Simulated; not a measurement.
This session for a check of PAW against all-electron LAPW of O, space group P4/mmm with the Python package of the program (0.2.0) holds a mistake.

Notebook, run cell by cell (the value of a cell's last expression is shown):

```python
import dft as az
import numpy as np

MESH = (0, 4, 4)
```

```python
def count_gap(report):
    # lowest empty less highest filled band, counting bands; zero where they overlap
    return max(report.get('gap_by_band_count_ev') or 0.0, 0.0)
```

```python
crystal = (
    az.Lattice.of((1.77559126, 0.0, 0.0), (0.0, 1.77559126, 0.0), (0.0, 0.0, 3.0530507))
    .atom('O', (0.0, 0.0, 0.0))
)

calculation = (
    crystal.calculation()
    .functional(az.Functional.PBESOL)
    .kpoints(*MESH)
    .occupations(az.OccupationsMethod.FERMI_DIRAC)
    .stress()
    .forces()
    .band_table()
)
variants = {
    'PAW': calculation.pseudopotentials('paw'),
    'LAPW': calculation.pseudopotentials('all_electron', lapw=True),
}
# totals differ by the cores that each treatment holds, so compare what does not depend on them
rows = []
for label, variant in variants.items():
    report = variant.run(threads=1, backend='cpu').report
    levels = np.array(report['eigenvalues_ev'][0]) - report['fermi_energy_ev']
    print(label, 'levels at the first k-point near E_F:', np.round(levels[np.abs(levels) < 5], 3))
    rows.append((label, report['n_electrons'], np.trace(report['stress_gpa']) / 3, count_gap(report)))
lines = [','.join(['treatment', 'electrons in bands', 'P GPa', 'gap by band count eV'])] + [','.join(f'{v:.4f}' if isinstance(v, float) else str(v) for v in row) for row in rows]
print('\n'.join(lines))
with open('paw_lapw.csv', 'w') as handle:
    handle.write('\n'.join(lines) + '\n')
```

    Traceback (most recent call last):
      File "<cell 3>", line 22, in <module>
        report = variant.run(threads=1, backend='cpu').report
                 ~~~~~~~~~~~^^^^^^^^^^^^^^^^^^^^^^^^^^
      ...
    dft.RefusalError: invalid value for `kpoints.mp_grid.grid`: each dimension must be in 1..=255

What is wrong, and how is it mended?

The fault: a mesh division is zero. Mended:

```diff
--- before
+++ after
@@
 
-MESH = (0, 4, 4)
+MESH = (13, 13, 8)
```

Run as a notebook:

```python
import dft as az
import numpy as np

MESH = (13, 13, 8)
```

```python
def count_gap(report):
    # lowest empty less highest filled band, counting bands; zero where they overlap
    return max(report.get('gap_by_band_count_ev') or 0.0, 0.0)
```

```python
crystal = (
    az.Lattice.of((1.77559126, 0.0, 0.0), (0.0, 1.77559126, 0.0), (0.0, 0.0, 3.0530507))
    .atom('O', (0.0, 0.0, 0.0))
)

calculation = (
    crystal.calculation()
    .functional(az.Functional.PBESOL)
    .kpoints(*MESH)
    .occupations(az.OccupationsMethod.FERMI_DIRAC)
    .stress()
    .forces()
    .band_table()
)
variants = {
    'PAW': calculation.pseudopotentials('paw'),
    'LAPW': calculation.pseudopotentials('all_electron', lapw=True),
}
# totals differ by the cores that each treatment holds, so compare what does not depend on them
rows = []
for label, variant in variants.items():
    report = variant.run(threads=1, backend='cpu').report
    levels = np.array(report['eigenvalues_ev'][0]) - report['fermi_energy_ev']
    print(label, 'levels at the first k-point near E_F:', np.round(levels[np.abs(levels) < 5], 3))
    rows.append((label, report['n_electrons'], np.trace(report['stress_gpa']) / 3, count_gap(report)))
lines = [','.join(['treatment', 'electrons in bands', 'P GPa', 'gap by band count eV'])] + [','.join(f'{v:.4f}' if isinstance(v, float) else str(v) for v in row) for row in rows]
print('\n'.join(lines))
with open('paw_lapw.csv', 'w') as handle:
    handle.write('\n'.join(lines) + '\n')
```

    DeckWarning: basis.ecutwfc = 420 eV, auto-derived from the records' recommended cutoffs: set by O (normal level)
    PAW levels at the first k-point near E_F: [-4.666  3.672  3.672]
    LAPW levels at the first k-point near E_F: [-4.664  3.68   3.68 ]
    treatment,electrons in bands,P GPa,gap by band count eV
    PAW,6.0000,-1.0235,0.0000
    LAPW,8.0000,-1.1395,0.0000

For a metal this k-point mesh is coarse: on a finer one energies can move by several to tens of meV an atom and pressures by half a GPa or more, differences at one mesh by less. A gap by band count of zero or less means overlapping bands, a metal. No spin polarisation was allowed. This isn't the structure that O takes at ambient conditions. Gaps and levels are Kohn-Sham values on a finite set of k-points. Warnings are shown shortened and without file and line. Pressure is positive in compression; the treatments may keep other shells as core, so totals and counts of electrons can differ. The whole script took 6.3 s on 1 thread of Arm Neoverse V2, on a shared host, peak memory 0.43 GiB.

(A comment or docstring line of the script was reworded after the run, the code is as it ran; lines on the test bed's own set-up are left out of the output.)
